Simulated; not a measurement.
## How much do the gradients of RbB6H6 depend on the method?

Cell: a Materials Project structure (computed, not necessarily an observed phase), its atoms then relaxed with PBE in this cell.

Space group Fm-3 (No. 202); a = 10.8797 Å.

| site | Wyckoff | site symmetry | x | y | z |
| --- | --- | --- | --- | --- | --- |
| Rb | 8c | 23. | 0.2500 | 0.7500 | 0.2500 |
| B | 48h | m.. | 0.4185 | 0.5000 | 0.8677 |
| H | 48h | m.. | 0.6385 | 0.5000 | 0.7729 |

One atom of each set is listed; the run and its k-mesh use a cell of 26 atoms with edges of 7.69, 7.69, 7.69 Å.

First run. Level of theory: DFT, PBE, plane waves and PAW, scalar-relativistic, 420 eV cutoff, Γ-centred 5×5×5 k-points, Fermi–Dirac smearing 0.05 eV.

| site | V_zz (10²¹ V/m²) | η |
| --- | --- | --- |
| B | -0.71 | 0.07 |
| H | 1.92 | 0.05 |

Second run. The same atoms and settings, except that the functional is PBEsol.

(1) What does the second run give?

Answers

(1) 

| site | V_zz | η | change of V_zz |
| --- | --- | --- | --- |
| B | -0.73 | 0.06 | -0.02 |
| H | 1.95 | 0.05 | +0.03 |

No V_zz moves by more than 0.03. In per cent, |V_zz| changes by +3 on B, +1 on H (all sites that start above 0.5). Sites without a gradient aren't listed.

Cost: of two timed runs behind this (inputs of 26 atoms), the shorter took 20 s of wall time and the longer 29 s, on one thread of Arm Neoverse V2. Launch command: `dft run input.yaml --threads 1 --pin off --max-ram 2560MiB --backend cpu --events-out ev --progress --plain --runs-dir out`. The hosts were shared with other jobs. The program was a development build.
